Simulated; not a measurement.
# GaBO3: properties at the relaxed cell

The task here is to estimate one member of a computed series from the others.

Method: DFT PBE, scalar-relativistic, plane waves, PAW.

## The system as given

The structure is trigonal, space group R-3c (No. 167). Conventional cell: a = 4.626 Å, b = 4.626 Å, c = 14.428 Å, α = 90.00°, β = 90.00°, γ = 120.00°. Ga (site symmetry -3) is surrounded by 6 O at 2.02 Å. B (site symmetry 32) is surrounded by 3 O at 1.39 Å. O (site symmetry 2) is surrounded by 1 B at 1.39 Å.

Structure file:

```xyz
10
Lattice="2.3129 1.3354 4.8092 -2.3129 1.3354 4.8092 0.0000 -2.6708 4.8092" Properties=species:S:1:pos:R:3 pbc="T T T"
Ga    0.0000    0.0000    0.0000
Ga    0.0000    0.0000    7.2138
B     0.0000    0.0000    3.6069
B     0.0000    0.0000   10.8208
O     0.6926   -1.4712    8.4162
O     0.9278    1.3354    8.4162
O    -1.6204    0.1358    8.4162
O    -0.6926    1.4712    6.0115
O    -0.9278   -1.3354    6.0115
O     1.6204   -0.1358    6.0115
```

It is the result of an earlier relaxation at this level (volume 8.91 Å³/atom; gap on the mesh: 3.80 eV).

The first run:

Contents of input.yaml:

```yaml
crystal:
  lattice:
    - [2.2895782869, 1.3218886403, 4.7606512859]
    - [-2.2895782869, 1.3218886403, 4.7606512859]
    - [0.0, -2.6437772805, 4.7606512859]
  atoms:
    - { symbol: Ga, position: [0.0, 0.0, 0.0] }
    - { symbol: Ga, position: [0.5, 0.5, 0.5] }
    - { symbol: B, position: [0.25, 0.25, 0.25] }
    - { symbol: B, position: [0.75, 0.75, 0.75] }
    - { symbol: O, position: [0.5494240887, 0.25, 0.9505759113] }
    - { symbol: O, position: [0.9505759113, 0.5494240887, 0.25] }
    - { symbol: O, position: [0.25, 0.9505759113, 0.5494240887] }
    - { symbol: O, position: [0.4505759113, 0.75, 0.0494240887] }
    - { symbol: O, position: [0.0494240887, 0.4505759113, 0.75] }
    - { symbol: O, position: [0.75, 0.0494240887, 0.4505759113] }
basis:
  ecutwfc: 420
kpoints:
  mp_grid: { grid: [6, 6, 6] }
hamiltonian:
  xc: pbe
scf:
  occupations: { method: gaussian, width: 0.02 }
output:
  forces: true
  stress: true
  eigenvalues: true
relax:
  adjacent_minimum: "off"
  f_tol: 0.01
  max_steps: 30
  cell: { stress_tol: 0.1, fix: [volume] }
```

Command:

```sh
$ dft run input.yaml --threads 2 --pin off --max-ram 5120MiB --backend cpu --events-out ev --progress --plain --runs-dir out
```

Among the steps run: Point at V/V0 = 0.97; Point at V/V0 = 1.03; The cell scaled to 0.94 of its volume; Volume × 1.06; The cell scaled to 0.91 of its volume; The cell scaled to 1.10 of its volume; Volume × 0.88.

One table of the session follows, with a row left open; its other results are not shown here.

It belongs to the step «Energy against volume». 

| volume (Å³/atom) | energy above the lowest point (meV/atom) | pressure (GPa) | gap on the mesh (eV) |
| --- | --- | --- | --- |
| 7.843 | 90.4 | 30.44 | 5.32 |
| 8.110 | ? | ? | ? |
| 8.378 | 20.0 | 12.70 | 4.57 |
| 8.645 | 4.7 | 5.82 | 4.17 |
| 8.912 | 0.0 | 0.00 | 3.80 |
| 9.180 | 4.2 | -4.90 | 3.45 |
| 9.447 | 15.9 | -9.05 | 3.13 |
| 9.804 | 41.1 | -13.48 | 2.72 |

Q: Estimate the row for volume (Å³/atom) = 8.110 from the others.

Worked estimate for «energy above the lowest point (meV/atom)». A straight line through the neighbours (7.843, 90.4) and (8.378, 20.0) gives 90.4 + (20.0 − 90.4) × (8.110 − 7.843) / (8.378 − 7.843) = 55.3; a parabola fitted to 3 rows on both sides gives 48.6.

**Answer.** energy above the lowest point (meV/atom): 47.8; pressure (GPa): 20.83; gap on the mesh (eV): 4.98. In «energy above the lowest point (meV/atom)» the line misses by +7.5 and the parabola by +0.8.

Wall time of the runs with 10 atoms in the input, where recorded: PBE cell relaxation, 19 s; PBE fixed-volume relaxation (7 runs), 17 to 33 s each. They ran on 2 threads (processor not recorded). Each time covers all that its run computed. The program was a development build.
